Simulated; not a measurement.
# TiS2 (P-3m1) in the unnamed code: atomic charges with LDA

Aim: the atomic charges of TiS2 with LDA.

All numbers are computed with the unnamed code; they aren't measurements. Logs are shortened: lines on timing, memory, paths and dates and some standing lists are left out, and cuts for length are marked.

### Step 1. The structure

The structure is trigonal, space group P-3m1 (No. 164). Conventional cell: a = 3.412 Å, b = 3.412 Å, c = 5.695 Å, α = 90.00°, β = 90.00°, γ = 120.00°. Ti (site symmetry -3m) has 6 S at 2.43 Å as nearest neighbours. S (site symmetry 3m) has 3 Ti at 2.43 Å as nearest neighbours.

### Step 2. Atomic charges, LDA, collinear spin, ferromagnetic start

The input, input.yaml:

```yaml
crystal:
  lattice:
    - [3.412, 0.0, 0.0]
    - [-1.706, 2.9548786777, 0.0]
    - [0.0, 0.0, 5.695]
  atoms:
    - { symbol: Ti, position: [0.0, 0.0, 0.0], spin: 1.0 }
    - { symbol: S, position: [0.6666666667, 0.3333333333, 0.75] }
    - { symbol: S, position: [0.3333333333, 0.6666666667, 0.25] }
hamiltonian:
  xc: lda
  pseudopotentials: { kind: paw, xc_functional: lda, accuracy: standard }
magnetization:
  spin_polarized: true
kpoints:
  mp_grid: { grid: [9, 9, 5] }
scf:
  occupations: { method: gaussian, width: 0.05 }
output:
  forces: true
  stress: true
  eigenvalues: true
  bader: true
  populations: intrinsic
```

Potentials or basis: JTH PAW LDA.

On the command line:

```bash
$ dft run input.yaml --threads 2 --pin off --max-ram 5120MiB --backend cpu --events-out ev --progress --plain --runs-dir out
```

Log:

```text
Warning: the checks of this Ti dataset prove no rule for summing its radial tables, as where they were carried onto another mesh than they were made on, and Gregory's rule is taken, under which a leading mesh point left out moves its sums only by what lay on the interval it spanned. That does not make them correct, and they differ from Quantum ESPRESSO's on this file; a re-export a fraction of a mesh step off can move them. hamiltonian.pseudopotentials.radial_quadrature: simpson_from_first_knot sums it by `pw.x`'s rule; on a PAW file no value gives `pw.x`'s numbers. What more to know: hamiltonian.pseudopotentials.radial_quadrature, in the input reference
Warning: the checks of this S dataset prove no rule for summing its radial tables, as where they were carried onto another mesh than they were made on, and Gregory's rule is taken, under which a leading mesh point left out moves its sums only by what lay on the interval it spanned. That does not make them correct, and they differ from Quantum ESPRESSO's on this file; a re-export a fraction of a mesh step off can move them. hamiltonian.pseudopotentials.radial_quadrature: simpson_from_first_knot sums it by `pw.x`'s rule; on a PAW file no value gives `pw.x`'s numbers. What more to know: hamiltonian.pseudopotentials.radial_quadrature, in the input reference
Warning: RAYON_NUM_THREADS=2 ignored (pool sized by the plan → 2); use --threads N
Ti: projections on atomic orbitals take those of the free atom [Ne] 3s2 3p6 3d2 4s2, of charge +0.00 (hamiltonian.pseudopotentials.projection_atoms); the dataset's partial waves leave at most 1.3e-4 of an orbital's norm unspanned inside its sphere
Engine: dft, aarch64-unknown-linux-gnu
Pseudopotentials: kind: paw
Pseudopotential: Ti, paw, valence charge 12, recommended cutoff 1230 eV (normal), Ti.paw
Pseudopotential: S, paw, valence charge 6, recommended cutoff 750 eV (normal), S.paw
Functional definition: SPW92
  exchange = slater_x
  correlation = pw_c
Crystal: 3 atoms, lattice volume = 57.417 Å³
Basis set: ecut = 1230 eV, 5637 PW (Γ)
Bands: 17, of which v1, the nominal top of the filled ones, is band 12 counted from 1 (11 counted from 0)
Symmetry: 12 space group operations
Space group: P-3m1 (ITA 164), of the structure as read, at distance tolerance 3.9e-5 Å
Magnetic group: BNS 164.85 (UNI 1315), of the structure as read, at distance tolerance 3.9e-5 Å
k-points: 50 of 405
Non-local potential: Ti, projectors of the file, l = 0: 2, l = 1: 2, l = 2: 2
Non-local potential: S, projectors of the file, l = 0: 2, l = 1: 2
PAW form: compensated (Kresse and Joubert's): semilocal exchange-correlation on the pseudo side sees the compensation charge
PAW one-centre angular grid: Ti, 590 points (default); XC on 64 Gauss nodes
PAW one-centre angular grid: S, 110 points (default); XC on 84 of its mesh's 836 points in the sphere
Initial density: superposition of atomic densities (chi_scale 0.1, normalization cell, long waves kept (reshape's long-wave potential 0.03 eV rms))
Starting moments: Σ|m| = 1 μB on 1 of 3 sites
Initial wavefunctions: pseudopotential atomic-orbital guess
Functional: x = slater, c = lda
SCF iter   1: F=—  HF=-4190.367188 eV  |F-HF|=—  |Δ(HF+E_count)|=         —  Δρ=5.80e-2 (↑5.80e-2 ↓3.34e-2)  dr2=3.89e0  dr2_m=3.07e-1  M=0.000 μB ∫|m|=0.079 μB  β_m=0.30  ethr=3.10e-3  ⟨swp⟩=11.7  Hψ=15626  notcnv=0
Mixer restart at iter 1: flushing history
preconditioner: auto → none  [insulator: Δε(μ)=0.151 eV  Ē_g=7.812 eV  σ=0.050 eV  W_gap=0.96  n_scr=10 (ndim 8)  ℏωp=19.6 eV  f_vac=0.003  D(μ)=0.02/eV (n_scr^D=0)  ε∞_Penn≈7.3]
SCF iter   2: F=—  HF=-4189.680935 eV  |F-HF|=—  |Δ(HF+E_count)|=   6.86e-1  Δρ=2.86e-2 (↑2.86e-2 ↓2.15e-2)  dr2=4.86e-1  dr2_m=1.49e-1  M=0.025 μB ∫|m|=0.056 μB  β_m=0.38  ethr=3.10e-3  ⟨swp⟩=3.6  Hψ=4553  notcnv=0  defer=96
preconditioner: auto → Kerker (q_TF=auto, 2.359 Å⁻¹)  [metal: Δε(μ)=0.012 eV  Ē_g=7.395 eV  σ=0.050 eV  W_gap=0.14  n_scr=10 (ndim 8)  ℏωp=19.6 eV  f_vac=0.004  D(μ)=0.90/eV (n_scr^D=2)]
spin=Collinear: Kerker preconditioning applied to the charge; magnetization (m = ρ↑ − ρ↓) channel mixes plain (no charge-response kernel on spin).
SCF iter   3: F=—  HF=-4189.609629 eV  |F-HF|=—  |Δ(HF+E_count)|=   7.13e-2  Δρ=1.29e-2 (↑1.29e-2 ↓1.26e-2)  dr2=7.46e-2  dr2_m=3.90e-2  M=0.017 μB ∫|m|=0.040 μB  β_m=0.63  ethr=2.02e-3  ⟨swp⟩=2.5  Hψ=2802  notcnv=0  defer=96
SCF iter   4: F=—  HF=-4189.601074 eV  |F-HF|=—  |Δ(HF+E_count)|=   8.56e-3  Δρ=2.72e-3 (↑2.72e-3 ↓1.75e-3)  dr2=1.71e-2  dr2_m=6.71e-4  M=0.001 μB ∫|m|=0.012 μB  β_m=0.82  ethr=3.11e-4  ⟨swp⟩=2.7  Hψ=2595  notcnv=0  defer=96
SCF iter   5: F=—  HF=-4189.598564 eV  |F-HF|=—  |Δ(HF+E_count)|=   2.51e-3  Δρ=8.75e-4 (↑8.38e-4 ↓8.75e-4)  dr2=2.82e-3  dr2_m=4.74e-7  M=-0.000 μB ∫|m|=0.001 μB  β_m=0.91  ethr=7.14e-5  ⟨swp⟩=3.0  Hψ=2945  notcnv=0  defer=96
SCF iter   6: F=—  HF=-4189.598283 eV  |F-HF|=—  |Δ(HF+E_count)|=   2.81e-4  Δρ=1.70e-4 (↑1.44e-4 ↓1.70e-4)  dr2=5.26e-5  dr2_m=2.33e-7  M=-0.000 μB ∫|m|=0.000 μB  β_m=0.95  ethr=1.17e-5  ⟨swp⟩=2.0  Hψ=3293  notcnv=0  defer=96
SCF iter   7: F=—  HF=-4189.598275 eV  |F-HF|=—  |Δ(HF+E_count)|=   7.35e-6  Δρ=6.11e-5 (↑5.19e-5 ↓6.11e-5)  dr2=1.04e-5  dr2_m=3.03e-8  M=-0.000 μB ∫|m|=0.000 μB  β_m=0.98  ethr=2.19e-7  ⟨swp⟩=2.0  Hψ=2810  notcnv=0  defer=96
SCF iter   8: F=—  HF=-4189.598274 eV  |F-HF|=—  |Δ(HF+E_count)|=   1.09e-6  Δρ=3.07e-5 (↑3.07e-5 ↓2.21e-5)  dr2=3.31e-6  dr2_m=1.16e-8  M=-0.000 μB ∫|m|=0.000 μB  β_m=0.99  ethr=4.32e-8  ⟨swp⟩=3.0  Hψ=3032  notcnv=0  defer=96
SCF iter   9: F=—  HF=-4189.598275 eV  |F-HF|=—  |Δ(HF+E_count)|=   3.48e-7  Δρ=1.18e-5 (↑1.18e-5 ↓1.07e-5)  dr2=5.62e-7  dr2_m=2.25e-10  M=-0.000 μB ∫|m|=0.000 μB  β_m=0.99  ethr=1.38e-8  ⟨swp⟩=1.4  Hψ=1854  notcnv=0  defer=96
SCF iter  10: F=—  HF=-4189.598275 eV  |F-HF|=—  |Δ(HF+E_count)|=   2.08e-9  Δρ=2.76e-6 (↑2.76e-6 ↓2.19e-6)  dr2=2.77e-8  dr2_m=5.88e-11  M=0.000 μB ∫|m|=0.000 μB  β_m=1.00  ethr=2.34e-9  ⟨swp⟩=2.5  Hψ=2450  notcnv=0  defer=96
SCF iter  11: F=-4189.598275 eV  HF=-4189.598275 eV  |F-HF|=1.02e-10  |Δ(HF+E_count)|=   1.30e-9  Δρ=3.50e-7 (↑3.46e-7 ↓3.50e-7)  dr2=3.23e-10  dr2_m=1.61e-12  M=0.000 μB ∫|m|=0.000 μB  ethr=1.15e-10  ⟨swp⟩=13.5  Hψ=10112  notcnv=0
SCF 1 converged in 11 iterations: F = -4189.598275 eV  dr2 = 3.23e-10
WARN: the starting moments were not kept: the SCF closed with an absolute magnetisation of 2.2e-6 μB, where they sum to 1 μB in size (1 site). That is at most 0.1 of that sum. Measured as dr2_m measures the in/out step, that magnetisation stands 6.6e-13 eV from none, at or under the dr2_threshold of 1.0e-7 eV: it is no larger than a step whose dr2_m would equal this threshold. The system may hold no moment; this SCF shows only that its start led to no more than that. To try another start: raise the starting moments (crystal.atoms[].spin, magnetization.per_species, magnetization.initial_magnetization, or on a non-collinear deck that types none of these the spinor_matrix: blocks that start its atoms; where the total moment is fixed, keep their sum and leave initial_magnetization as it is; typed ones take the place of any that the run laid by itself, positive ones on a crystal's lanthanoids without a Hubbard term where scf.initial_density.shell_occupations: [] is typed) or, if the notice of its spin-set hold's release reads "site moments contracting" or "site moments show no strong build", lengthen the hold (scf.mixing.spin_hold: { on: { confirm: 4 } }). Each may lead to a state that holds a moment. A second SCF, from the converged charge density, with the starting moments and any scf.initial_density.shell_occupations laid on it anew, would have followed, and was not run: the deck does not ask for one (magnetization.retry_lost_moments is false, the default). To let it run, set magnetization.retry_lost_moments: true and run the deck again, where that key's refused combinations let it; where memory then withholds it, that run's warning says so.
SCF converged after 11 iterations
Magnetization: 0.0000 μB (12.0000 up, 12.0000 down)
Absolute magnetization: 0.0000 μB (∫|ρ↑−ρ↓|, with the PAW one-centre terms)
Spin contamination: 0.0000 ħ² per cell (⟨S²⟩ above its minimum at these occupations)
Per-site moments (μB) at R_I (Å): [(-6.30091440158446e-7, 1.0026079926282114), (5.363475336716444e-7, 1.0026079926282114), (5.363475336559608e-7, 1.0026079926282114)]
Free energy (F): -4189.598275 eV
Harris-Foulkes:  -4189.598275 eV  (|F-HF|=1.02e-10)
Internal energy: -4189.597246 eV  (E = F + TS)
E sigma→0 (E₀):  -4189.597760 eV
Entropy (-TS):   -0.001029 eV (-0.343 meV/atom)
Fermi energy:    7.703358 eV
--- Per-component energies (eV) ---
  E_band       = -213.705159
  E_kinetic    = 449.373320
  E_local      = -1615.956689  (includes V_loc(G=0)·N_el)
  E_nonlocal   = 142.020698
  E_hartree    = 617.454526
  E_xc         = -374.079915
  E_vxc        = -419.231475  (∫ρ·V_xc dr)
  E_paw        = -2019.307655  (= ΣΔE_a)
  E_vpaw       = -4.820340  (= ΣTr[D̂ρ^β])
  E_aug_tail   = -0.000066  (compensation charges beyond the density's cutoff)
  E_ewald      = -1389.101467
  E_smearing   = -0.001029  (= −TS)
  E_closure    = 0.000000  (closes the sum)
  Σ components = -4189.598275   (vs F -4189.598275, Δ=0.00e0)
--- Forces (eV/Å), atoms counted from 1 ---
  atom   1  Ti    -0.00000000     0.00000000     0.00000000
  atom   2  S     -0.00000000    -0.00000000     0.41188362
  atom   3  S     -0.00000000     0.00000000    -0.41188362
  max |Σ_I F_I| component: 7.40e-17 eV/Å
--- Stress (GPa, compression-positive) ---
       -6.616204       0.000000       0.000000
        0.000000      -6.616204      -0.000000
        0.000000      -0.000000      -5.101977
  P = ⅓ Tr σ = -6.1115 GPa (-61.115 kbar)
--- Band table (eV; the first three rows and the last of 100) ---
  k-point 0 ↑: bands = ["-49.3058", "-25.8508", "-25.8077", "-25.8077", "-5.9960", "-4.2837", "2.3263", "4.9552", "4.9552", "7.7113", "7.8125", "7.8125", "8.1491", "8.1491", "8.5399", "11.1574", "11.1574"]
  k-point 1 ↑: bands = ["-49.3058", "-25.8509", "-25.8077", "-25.8077", "-5.8967", "-4.4643", "2.7078", "4.9706", "4.9706", "6.8407", "7.7476", "7.7476", "8.1433", "8.1433", "8.9067", "11.2640", "11.2640"]
  k-point 2 ↑: bands = ["-49.3058", "-25.8510", "-25.8077", "-25.8077", "-5.6665", "-4.8171", "3.6083", "4.9962", "4.9962", "5.5457", "7.6482", "7.6482", "8.1320", "8.1320", "9.1261", "11.4377", "11.4377"]
  k-point 49 ↓: bands = ["-49.2915", "-25.9003", "-25.9003", "-25.8208", "-4.0827", "-4.0827", "3.3340", "3.3340", "3.8061", "4.7665", "5.4909", "5.4909", "8.8182", "9.1433", "9.1433", "11.2905", "11.2905"]
--- intrinsic populations: 3 sites ---
  site symbol       q [e]    m [muB]
     0     Ti     11.2421    -0.0000
     1      S      6.3790     0.0000
     2      S      6.3790     0.0000
  spilling = -0.000000 (of n_electrons = 24.000000)
--- Bader charges: 3 sites ---
  site symbol  charge [e]  shift [e]    m [muB]
     0     Ti      1.6621     0.0004     0.0000
     1      S     -0.8310     0.0002     0.0000
     2      S     -0.8310     0.0002     0.0000
  estimated error of the sums over rays = 4.9e-4 e
```

It took 26 s on 2 threads of Arm Neoverse V2, shared host; peak memory 0.71 GiB.

What came out:

| Item | Value |
| --- | --- |
| Free energy | -4189.5983 eV |
| Pressure | -6.1 GPa |
| Largest force | 0.412 eV/Å |
| Band gap on the k mesh | none (metal or under the smearing width) |
| Net moment | 0.00 μB per cell |
| Absolute moment | 0.00 μB per cell |
| Bader charges | Ti +1.66; S -0.83 e |

Forces on the atoms (eV/Å):
```
Ti   0.000  0.000  0.000
S    0.000  0.000  0.412
S    0.000  0.000 -0.412
```

Stress tensor (GPa, compression positive):
```
-6.62  0.00  0.00
 0.00 -6.62  0.00
 0.00  0.00 -5.10
```

Caveat: the starting moments weren't kept.
